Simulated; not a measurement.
# TaP under changes of volume

One of the cells (15.788 Å³/atom); the others are scaled copies at fixed shape and fractional positions:

```
Ta P
1.0
    -1.66500    1.66500    5.69500
     1.66500   -1.66500    5.69500
     1.66500    1.66500   -5.69500
Ta P
2 2
Direct
  0.75000 0.25000 0.50000
  0.00000 0.00000 0.00000
  0.25000 0.75000 0.50000
  0.50000 0.50000 0.00000
```

Measurements of this composition are mostly on another form, of space group No. 109.

| Quantity | Value |
| --- | --- |
| Program | unnamed code |
| Functional | PBE |
| Potentials or basis | built-in PAW |
| Cutoff | 420 eV (not typed: the program's choice for these potentials) |
| k mesh | 11 × 11 × 11 |
| Occupations | fermi-dirac, width 0.05 eV |
| Spin | no spin polarisation |

```csv
volume (Å³/atom),energy over the lowest point (meV/atom),pressure (GPa)
14.841,226.68,34.8
15.156,164.06,28.9
15.472,112.61,23.5
15.788,?,?
16.104,39.36,14.0
16.419,15.83,9.9
16.735,0.00,6.2
```

Task: What does the run at 15.788 Å³/atom give?

Result: Energy over the lowest point 71.34 meV/atom; pressure 18.5 GPa.

Worked out: A Birch-Murnaghan fit of order 3 (a polynomial in V^(-2/3)) to the other rows has no minimum within the range. It gives 71.32 meV/atom at 15.788 Å³/atom, against the run's 71.34, and -dE/dV = 18.5 GPa, against 18.5.

Energies are extrapolated to zero smearing.

Run times: 7 timed runs behind this (PBE single point; inputs of 4 atoms) needed 6.2 to 8.8 s of wall time each (median 6.9 s), on 2 threads of Arm Neoverse V1. Launch command: `dft run input.yaml --threads 2 --pin off --max-ram 5120MiB --backend cpu --events-out ev --progress --plain --runs-dir out`. The hosts were shared, and the program was a development build.
